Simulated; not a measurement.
Input of a run:

File input.yaml:

```yaml
crystal:
  lattice:
    - [5.364707, -1.869004, 0.0]
    - [5.364707, 1.869004, 0.0]
    - [-1.585762, 0.0, 3.873205]
  atoms:
    - { symbol: Mo, position: [0.616846, 0.616846, 0.307843] }
    - { symbol: Mo, position: [0.383154, 0.383154, 0.692157] }
    - { symbol: "N", position: [0.584995, 0.584995, 0.844912] }
    - { symbol: "N", position: [0.415005, 0.415005, 0.155088] }
    - { symbol: "N", position: [0.833405, 0.833405, 0.55653] }
    - { symbol: "N", position: [0.166595, 0.166595, 0.44347] }
hamiltonian:
  xc: pbesol
  pseudopotentials: { kind: paw }
  hubbard: { sites: [{ species: Mo, l: d, u_eff: 5.0 }] }
kpoints:
  mp_grid: { grid: [8, 8, 7] }
scf:
  occupations: { method: fermi_dirac, width: 0.05 }
  n_extra_bands: 15
output:
  forces: true
  stress: true
  eigenvalues: true
  dos: { projected: true, de: 0.05, nscf_kmesh: { grid: [12, 12, 11] } }
  write_density: true
  write_potential: true
  elf: true
  volumetric_format: npy
```

Potentials or basis: built-in PAW.

Launch:

```console
$ dft run input.yaml --threads 2 --pin off --max-ram 5632MiB --backend cpu --events-out ev --progress --plain --runs-dir out
```

Task: Estimate the pressure.

Result: -8.9 GPa.

Task: Estimate the density of states at the Fermi level.

Result: 1.50 states/eV per cell.

Stress tensor (GPa, compression positive):
```
-8.82  0.00  0.30
 0.00 -8.69  0.00
 0.30  0.00 -9.25
```

Caveat: the pressure holds a Pulay correction of +0.5 GPa for the finite cutoff; U without spin polarisation on a metal has little footing; the PAW data sets come from PBE, with cores solved anew for the run's functional, which leaves a small shift of forces and pressure.

Timing: the run behind this (6 atoms in its input) took 44 s (wall time) on 2 threads of Arm Neoverse V1, with a peak memory of 1.3 GiB. The host was shared, and the program was a development build.
